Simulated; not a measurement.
# LaTe (Fm-3m): settings compared

Aim: see how the results for LaTe move with the level of theory and the settings. Levels: PBEsol, PBE. Tasks: relaxation of cell and atoms, single point.

All numbers are computed with an electronic-structure code; they aren't measurements. Logs are shortened: lines on timing, memory, paths and dates and some standing lists are left out, and cuts for length are marked.

**1. The structure**

Symmetry: Fm-3m, No. 225, cubic system. The conventional cell has a = 6.436 Å, b = 6.436 Å, c = 6.436 Å, α = 90.00°, β = 90.00°, γ = 90.00°. La (site symmetry m-3m) has 6 Te at 3.22 Å as nearest neighbours. Around Te (site symmetry m-3m) lie 6 La at 3.22 Å.

**2. Relaxation of cell and atoms, PBEsol**

Input file input.yaml:

```yaml
crystal:
  lattice:
    - [0.0, 3.218, 3.218]
    - [3.218, 0.0, 3.218]
    - [3.218, 3.218, 0.0]
  atoms:
    - { symbol: La, position: [0.0, 0.0, 0.0] }
    - { symbol: Te, position: [0.5, 0.5, 0.5] }
kpoints:
  mp_grid: { grid: [7, 7, 7] }
scf:
  occupations: { method: fermi_dirac, width: 0.05 }
hamiltonian:
  xc: pbesol
  pseudopotentials: { kind: all_electron, lapw: { basis_error: 0.001 } }
output:
  forces: true
  stress: true
relax:
  f_tol: 0.02
  max_steps: 60
  cell: {}
```

Potentials or basis: all-electron LAPW, scalar-relativistic.

Command:

```bash
$ dft run input.yaml --threads 2 --pin off --max-ram 6144MiB --backend cpu --events-out ev --progress --plain --runs-dir out
```

Standard output:

```text
Warning: RAYON_NUM_THREADS=2 ignored (pool sized by the plan → 2); use --threads N
The last accepted step is kept in <dir> (removed where the run ends without a failure and the disk answers)
LAPW: plane waves up to 6.787 Å⁻¹, error target 1.0e-3 eV per atom; small_component_spin mean_spin; Te in spheres of 1.589 Å, 24 of its electrons in bands, Dirac shells []; La in spheres of 1.533 Å, 29 of its electrons in bands, Dirac shells [] (how accurate: hamiltonian.pseudopotentials.lapw.basis_error, Limitations)
Engine: dft, aarch64-unknown-linux-gnu
Pseudopotentials: kind: all_electron
Pseudopotential: La, LAPW, valence charge 29, lapw/all_electron/scalar/gaussian/La, Koelling and Harmon's equation, gaussian nucleus
Pseudopotential: Te, LAPW, valence charge 24, lapw/all_electron/scalar/gaussian/Te, Koelling and Harmon's equation, gaussian nucleus
Functional definition: PBEsol
  exchange = pbesol_x
  correlation = pbesol_c
Crystal: 2 atoms, lattice volume = 66.648 Å³
Basis set: ecut = 175.52086026907253 eV, 339 PW (Γ), exchange–correlation at level 2
Bands: 32, of which v1, the nominal top of the filled ones, is band 27 counted from 1 (26 counted from 0)
Symmetry: 48 space group operations
Space group: Fm-3m (ITA 225), of the structure as read, at distance tolerance 4.1e-5 Å
k-points: 20 of 343
Non-local potential: La, projectors of the file, none
Non-local potential: Te, projectors of the file, none
Initial density: superposition of atomic densities (chi_scale 0.1, normalization cell, long waves kept (reshape's long-wave potential 0.00 eV rms))
Initial wavefunctions: plane waves of lowest kinetic energy (no species holds an atomic orbital)
Functional: x = pbesol(κ = 0.804, μ = 0.12345679012345678), c = pbesol(β = 0.046)
iter 1 solved again at ethr=1.39e-4 eV; its pass at ethr=1.00e-1 eV (dr2=7.36e-2 eV) is discarded
SCF iter   1: F=—  HF=-415828.588487 eV  |F-HF|=—  |Δ(HF+E_count)|=         —  Δρ=8.10e-3  dr2=7.38e-2  ethr=1.39e-4  ⟨swp⟩=3.0  Hψ=4257  notcnv=0
preconditioner: auto → Kerker (q_TF=auto, 2.626 Å⁻¹)  [metal: Δε(μ)=0.034 eV  Ē_g=10.862 eV  σ=0.050 eV  W_gap=0.16  n_scr=14 (ndim 8)  ℏωp=17.6 eV  f_vac=0.000  D(μ)=1.92/eV (n_scr^D=14)]
SCF iter   2: F=—  HF=-415828.571467 eV  |F-HF|=—  |Δ(HF+E_count)|=   1.70e-2  Δρ=7.25e-3  dr2=8.15e-2  ethr=1.39e-4  ⟨swp⟩=3.0  Hψ=2130  notcnv=0
SCF iter   3: F=—  HF=-415828.559969 eV  |F-HF|=—  |Δ(HF+E_count)|=   1.15e-2  Δρ=5.42e-3  dr2=4.50e-2  ethr=1.39e-4  ⟨swp⟩=2.0  Hψ=2064  notcnv=0
iter 4 solved again at ethr=4.45e-6 eV; its pass at ethr=8.48e-5 eV (dr2=2.36e-3 eV) is discarded
SCF iter   4: F=—  HF=-415828.554151 eV  |F-HF|=—  |Δ(HF+E_count)|=   5.82e-3  Δρ=1.31e-3  dr2=2.36e-3  ethr=4.45e-6  ⟨swp⟩=2.0  Hψ=3308  notcnv=0
SCF iter   5: F=—  HF=-415828.555183 eV  |F-HF|=—  |Δ(HF+E_count)|=   1.03e-3  Δρ=7.52e-4  dr2=9.43e-4  ethr=4.45e-6  ⟨swp⟩=2.0  Hψ=1982  notcnv=0
SCF iter   6: F=—  HF=-415828.554103 eV  |F-HF|=—  |Δ(HF+E_count)|=   1.08e-3  Δρ=2.72e-4  dr2=6.21e-5  ethr=1.78e-6  ⟨swp⟩=2.5  Hψ=1991  notcnv=0
SCF iter   7: F=—  HF=-415828.554109 eV  |F-HF|=—  |Δ(HF+E_count)|=   5.73e-6  Δρ=1.45e-4  dr2=1.70e-5  ethr=1.17e-7  ⟨swp⟩=2.6  Hψ=1994  notcnv=0
SCF iter   8: F=—  HF=-415828.554112 eV  |F-HF|=—  |Δ(HF+E_count)|=   3.75e-6  Δρ=2.48e-5  dr2=9.49e-7  ethr=3.21e-8  ⟨swp⟩=3.0  Hψ=2006  notcnv=0
SCF iter   9: F=—  HF=-415828.554112 eV  |F-HF|=—  |Δ(HF+E_count)|=   6.58e-7  Δρ=8.26e-6  dr2=1.24e-7  ethr=1.79e-9  ⟨swp⟩=2.6  Hψ=2000  notcnv=0
SCF iter  10: F=-415828.554112 eV  HF=-415828.554112 eV  |F-HF|=1.66e-8  |Δ(HF+E_count)|=   3.77e-8  Δρ=3.21e-6  dr2=1.89e-8  ethr=2.33e-10  ⟨swp⟩=2.8  Hψ=1998  notcnv=0
SCF 1 converged in 10 iterations: F = -415828.554112 eV  dr2 = 1.89e-8
relax step   1: F+E_penalty+E_count = -415828.55411158 eV  Δ(F+E_penalty+E_count) = +0.000e0 eV  max|allowed force component| = 4.355e-31 eV/Å  Δτ_max = 0.0000 Å  P = -1.190 GPa  Ω = 66.648 Å³  (10 SCF iters, accepted)
Crystal: 2 atoms, lattice volume = 64.315 Å³
Basis set: ecut = 179.73962324118688 eV, 339 PW (Γ), exchange–correlation at level 2
Initial density: handed on by an earlier stage of this run
Initial wavefunctions: those handed on with the density
iter 1 solved again at ethr=1.49e-6 eV; its pass at ethr=1.00e-1 eV (dr2=7.92e-4 eV) is discarded
SCF iter   1: F=—  HF=-415828.556475 eV  |F-HF|=—  |Δ(HF+E_count)|=         —  Δρ=7.30e-4  dr2=9.08e-4  ethr=1.49e-6  ⟨swp⟩=4.0  Hψ=3465  notcnv=0
preconditioner: auto → Kerker (q_TF=auto, 2.642 Å⁻¹)  [metal: Δε(μ)=0.075 eV  Ē_g=11.174 eV  σ=0.050 eV  W_gap=0.36  n_scr=14 (ndim 8)  ℏωp=17.9 eV  f_vac=0.005  D(μ)=1.54/eV (n_scr^D=14)]
SCF iter   2: F=—  HF=-415828.556220 eV  |F-HF|=—  |Δ(HF+E_count)|=   2.54e-4  Δρ=4.34e-4  dr2=3.40e-4  ethr=1.49e-6  ⟨swp⟩=2.0  Hψ=1982  notcnv=0
SCF iter   3: F=—  HF=-415828.556169 eV  |F-HF|=—  |Δ(HF+E_count)|=   5.14e-5  Δρ=2.68e-4  dr2=1.35e-4  ethr=6.42e-7  ⟨swp⟩=2.0  Hψ=1982  notcnv=0
iter 4 solved again at ethr=3.65e-9 eV; its pass at ethr=2.55e-7 eV (dr2=1.93e-6 eV) is discarded
SCF iter   4: F=—  HF=-415828.556156 eV  |F-HF|=—  |Δ(HF+E_count)|=   1.31e-5  Δρ=5.73e-5  dr2=1.93e-6  ethr=3.65e-9  ⟨swp⟩=2.0  Hψ=3326  notcnv=0
SCF iter   5: F=—  HF=-415828.556147 eV  |F-HF|=—  |Δ(HF+E_count)|=   9.00e-6  Δρ=2.82e-5  dr2=8.00e-7  ethr=3.64e-9  ⟨swp⟩=3.0  Hψ=2042  notcnv=0
SCF iter   6: F=—  HF=-415828.556146 eV  |F-HF|=—  |Δ(HF+E_count)|=   7.52e-7  Δρ=1.74e-5  dr2=1.81e-7  ethr=1.51e-9  ⟨swp⟩=2.9  Hψ=2004  notcnv=0
SCF iter   7: F=-415828.556146 eV  HF=-415828.556146 eV  |F-HF|=2.38e-8  |Δ(HF+E_count)|=   2.60e-8  Δρ=6.07e-6  dr2=4.05e-8  ethr=3.41e-10  ⟨swp⟩=2.7  Hψ=1997  notcnv=0
SCF 2 converged in 7 iterations: F = -415828.556146 eV  dr2 = 4.05e-8
relax step   2: F+E_penalty+E_count = -415828.55614603 eV  Δ(F+E_penalty+E_count) = -2.034e-3 eV  max|allowed force component| = 4.109e-31 eV/Å  Δτ_max = 0.0000 Å  P = +0.981 GPa  Ω = 64.315 Å³  (7 SCF iters, accepted)
Crystal: 2 atoms, lattice volume = 65.349 Å³
Basis set: ecut = 177.83875852780346 eV, 339 PW (Γ), exchange–correlation at level 2
iter 1 solved again at ethr=1.67e-7 eV; its pass at ethr=1.00e-1 eV (dr2=8.85e-5 eV) is discarded
SCF iter   1: F=—  HF=-415828.559218 eV  |F-HF|=—  |Δ(HF+E_count)|=         —  Δρ=3.16e-4  dr2=1.75e-4  ethr=1.67e-7  ⟨swp⟩=5.0  Hψ=3520  notcnv=0
preconditioner: auto → Kerker (q_TF=auto, 2.635 Å⁻¹)  [metal: Δε(μ)=0.072 eV  Ē_g=11.156 eV  σ=0.050 eV  W_gap=0.35  n_scr=14 (ndim 8)  ℏωp=17.8 eV  f_vac=0.008  D(μ)=1.57/eV (n_scr^D=14)]
SCF iter   2: F=—  HF=-415828.559170 eV  |F-HF|=—  |Δ(HF+E_count)|=   4.85e-5  Δρ=1.88e-4  dr2=6.53e-5  ethr=1.67e-7  ⟨swp⟩=2.0  Hψ=1983  notcnv=0
SCF iter   3: F=—  HF=-415828.559160 eV  |F-HF|=—  |Δ(HF+E_count)|=   9.80e-6  Δρ=1.17e-4  dr2=2.64e-5  ethr=1.23e-7  ⟨swp⟩=2.0  Hψ=1982  notcnv=0
iter 4 solved again at ethr=6.72e-10 eV; its pass at ethr=4.98e-8 eV (dr2=3.56e-7 eV) is discarded
SCF iter   4: F=—  HF=-415828.559158 eV  |F-HF|=—  |Δ(HF+E_count)|=   2.35e-6  Δρ=2.49e-5  dr2=3.55e-7  ethr=6.72e-10  ⟨swp⟩=2.0  Hψ=3326  notcnv=0
SCF iter   5: F=—  HF=-415828.559156 eV  |F-HF|=—  |Δ(HF+E_count)|=   1.84e-6  Δρ=1.26e-5  dr2=1.64e-7  ethr=6.69e-10  ⟨swp⟩=3.0  Hψ=2045  notcnv=0
SCF iter   6: F=-415828.559156 eV  HF=-415828.559156 eV  |F-HF|=1.34e-9  |Δ(HF+E_count)|=   1.57e-7  Δρ=7.76e-6  dr2=3.66e-8  ethr=3.09e-10  ⟨swp⟩=2.9  Hψ=2004  notcnv=0
SCF 3 converged in 6 iterations: F = -415828.559156 eV  dr2 = 3.66e-8
relax step   3: F+E_penalty+E_count = -415828.55915585 eV  Δ(F+E_penalty+E_count) = -3.010e-3 eV  max|allowed force component| = 4.273e-31 eV/Å  Δτ_max = 0.0000 Å  P = -0.034 GPa  Ω = 65.349 Å³  (6 SCF iters, accepted)
iter 1 solved again at ethr=3.36e-11 eV; its pass at ethr=1.00e-1 eV (dr2=1.78e-8 eV) is discarded
SCF iter   1: F=—  HF=-415828.559156 eV  |F-HF|=—  |Δ(HF+E_count)|=         —  Δρ=3.69e-6  dr2=1.36e-8  ethr=3.36e-11  ⟨swp⟩=6.9  Hψ=4170  notcnv=0  reapply=5
preconditioner: auto → Kerker (q_TF=auto, 2.635 Å⁻¹)  [metal: Δε(μ)=0.072 eV  Ē_g=11.151 eV  σ=0.050 eV  W_gap=0.35  n_scr=14 (ndim 8)  ℏωp=17.8 eV  f_vac=0.008  D(μ)=1.58/eV (n_scr^D=14)]
SCF iter   2: F=-415828.559156 eV  HF=-415828.559156 eV  |F-HF|=1.16e-10  |Δ(HF+E_count)|=   2.15e-7  Δρ=2.66e-6  dr2=8.24e-9  ethr=2.57e-11  ⟨swp⟩=2.2  Hψ=1988  notcnv=0
SCF 4 converged in 2 iterations: F = -415828.559156 eV  dr2 = 8.24e-9
relax step   4: F+E_penalty+E_count = -415828.55915620 eV  Δ(F+E_penalty+E_count) = -3.434e-7 eV  max|allowed force component| = 4.109e-31 eV/Å  Δτ_max = 0.0000 Å  P = -0.034 GPa  Ω = 65.349 Å³  stress off target by 3.39e-2 GPa  SCF on the basis re-selected at this cell (its energy is not comparable with the rows above)  (2 SCF iters)
basis re-selected at this cell: Δ(F+E_penalty+E_count) = -3.434e-7 eV, ΔP = -0.000 GPa vs the last step (what re-selecting the basis moved, after the strain that the cell walked since its last selection, with what the two solves' SCF thresholds leave and, on support functions, any second-order correction that the steps lacked; it is no measure of the basis error at this ecutwfc). This SCF's stress stands 3.39e-2 GPa from its target on what of the cell is left free (relax.cell.stress_tol is 5.00e-2 GPa) and its largest allowed force component is 4.11e-31 eV/Å (relax.f_tol is 2.00e-2 eV/Å): within both
SCF converged after 2 iterations
Free energy (F): -415828.559156 eV
Harris-Foulkes:  -415828.559156 eV  (|F-HF|=1.16e-10)
Internal energy: -415828.545931 eV  (E = F + TS)
E sigma→0 (E₀):  -415828.552544 eV
Entropy (-TS):   -0.013225 eV (-6.613 meV/atom)
Fermi energy:    14.460799 eV
--- Per-component energies (eV) ---
  E_band       = -3458.852492
  E_kinetic    = 441873.808920
  E_xc         = -10174.452813
  E_electrostatic = -847527.902038  (all electrons and nuclei)
  E_smearing   = -0.013225  (= −TS)
  E_closure    = 0.000000  (closes the sum)
  E_atoms      = -415816.525665  (free atoms, spherical and without spin; not in F)
  Σ components = -415828.559156   (vs F -415828.559156, Δ=0.00e0)
  Basis errors (estimates in eV, not in F): energy 4.0e-4 per atom: plane waves 3.9e-4 (2.2e-4 summed), levels above the bands 2.4e-13, relativity 7.6e-9, radial functions 1.4e-5, core shells 6.4e-11; eigenvalues (radial functions only) 5.0e-7; not estimated: angular momenta, meshes, grids; target (lapw.basis_error) 1.0e-3; muffin-tin radii Te 1.578 Å, La 1.523 Å
--- Forces (eV/Å), atoms counted from 1 ---
  atom   1  La     0.00000000    -0.00000000     0.00000000
  atom   2  Te     0.00000000    -0.00000000    -0.00000000
  max |Σ_I F_I| component: 3.62e-31 eV/Å
--- Stress (GPa, compression-positive) ---
       -0.033867      -0.000000      -0.000000
       -0.000000      -0.033867      -0.000000
       -0.000000      -0.000000      -0.033867
  P = ⅓ Tr σ = -0.0339 GPa (-0.339 kbar)
--- Relaxed structure (3 steps of the walk, 3 accepted, 1 SCFs on fresh bases) ---
  F+E_penalty+E_count = -415828.55915620 eV   max|allowed force component| = 4.109e-31 eV/Å   (the final SCF, on the basis selected at the relaxed cell)
  cell:  # Å, volume = 65.3494 Å³
    - [-7.64305804934338e-35, 3.196959983346536, 3.196959983346536]
    - [3.196959983346536, 3.821529024671693e-34, 3.196959983346536]
    - [3.196959983346536, 3.196959983346536, 2.038148813158236e-34]
  atoms:
    - { symbol: La, position: [7.48108275476725e-36, -4.3639649402810404e-36, -1.4962165509534434e-35] }
    - { symbol: Te, position: [0.5, 0.5, 0.5] }
```

It took 12 s on 2 threads of Arm Neoverse V1, shared host; peak memory 0.3 GiB.

What came out:

| Quantity | Value |
| --- | --- |
| Free energy | -415828.5592 eV |
| Relaxed volume | 32.67 Å³/atom |
| Relaxed cell | a = 4.521 Å, b = 4.521 Å, c = 4.521 Å, α = 60.00°, β = 60.00°, γ = 60.00° |
| Space group after relaxing (to 0.05 Å) | Fm-3m (No. 225) |
| Energy gained by relaxing | 2.5 meV/atom |
| Ionic steps | 4 |
| Pressure after relaxing | 0.0 GPa |

Step by step:
```
step  energy change (eV)  largest force (eV/Å)  volume (Å³)
   1              0.0000                0.0000        66.65
   2             -0.0020                0.0000        64.32
   3             -0.0050                0.0000        65.35
   4             -0.0050                0.0000        65.35
```

Final structure:
```cif
data_structure
_symmetry_space_group_name_H-M 'P 1'
_symmetry_Int_Tables_number 1
_cell_length_a 4.5212
_cell_length_b 4.5212
_cell_length_c 4.5212
_cell_angle_alpha 60.000
_cell_angle_beta 60.000
_cell_angle_gamma 60.000
_cell_volume 65.35
loop_
_atom_site_label
_atom_site_type_symbol
_atom_site_fract_x
_atom_site_fract_y
_atom_site_fract_z
_atom_site_occupancy
La1 La 0.00000 0.00000 0.00000 1
Te1 Te 0.50000 0.50000 0.50000 1
```

The run has no spin-orbit coupling, so splittings on La, Te are missing.

(Part 1 of 2 ends here.)
